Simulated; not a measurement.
**A run on MnPt₃ that went wrong**

Intended: MnPt₃, PBE, plane waves and PAW. The input: Its settings were carried over from an input for a code that works in rydberg.

```yaml
crystal:
  lattice:
    - [3.897, 0.0, 0.0]
    - [0.0, 3.897, 0.0]
    - [0.0, 0.0, 3.897]
  atoms:
    - { symbol: Mn, position: [0.0, 0.0, 0.0], spin: 4.13 }
    - { symbol: Pt, position: [0.0, 0.5, 0.5], spin: 0.17 }
    - { symbol: Pt, position: [0.5, 0.0, 0.5], spin: 0.17 }
    - { symbol: Pt, position: [0.5, 0.5, 0.0], spin: 0.17 }
basis:
  ecutwfc: 30
kpoints:
  mp_grid: { grid: [12, 12, 12] }
hamiltonian:
  xc: pbe
scf:
  occupations: { method: gaussian, width: 0.1 }
  max_iter: 73
output:
  forces: true
  stress: true
  eigenvalues: true
  populations: true
magnetization:
  spin_polarized: true
```

Command:

```bash
dft run input.yaml --threads 1 --pin off --max-ram 2560MiB --backend cpu --events-out ev --progress --plain --runs-dir out
```

Output, shortened:

```text
Error: inconsistent input (basis.ecutwfc, kpoints): the smallest per-k basis holds n_pw = 20 plane waves (k-point 6, counted from 0 among those solved) but the deck needs at least 37 band(s) per channel, and no run solves more bands than the smallest per-k basis has plane waves; raise basis.ecutwfc until the smallest per-k basis, which caps the automatic band count, holds at least 37 plane waves
```

Problem. What is wrong, and how is it cured?

Solution. The fault is a cutoff meant in rydberg typed as eV. A bare number is read in eV; 1 Ry is 13.606 eV. The cure is a cutoff in eV, here the recommended one.

Mended input, as a difference (which also takes the iteration limit and starting moments of the reference run):

```diff
 crystal:
   atoms:
-    - { symbol: Pt, position: [0.0, 0.5, 0.5], spin: 0.17 }
-    - { symbol: Pt, position: [0.5, 0.0, 0.5], spin: 0.17 }
-    - { symbol: Pt, position: [0.5, 0.5, 0.0], spin: 0.17 }
+    - { symbol: Pt, position: [0.0, 0.5, 0.5], spin: 0.14 }
+    - { symbol: Pt, position: [0.5, 0.0, 0.5], spin: 0.14 }
+    - { symbol: Pt, position: [0.5, 0.5, 0.0], spin: 0.14 }
 basis:
-  ecutwfc: 30
+  ecutwfc: 420
 scf:
-  max_iter: 73
```

Result of the mended run: a pressure of 5.26 GPa, no gap, site moments (μB) Mn +3.76, Pt +0.15 (×3).

Time of the mended run: 40 s on 1 thread of Arm Neoverse V1, on a shared host, peak memory 0.58 GiB.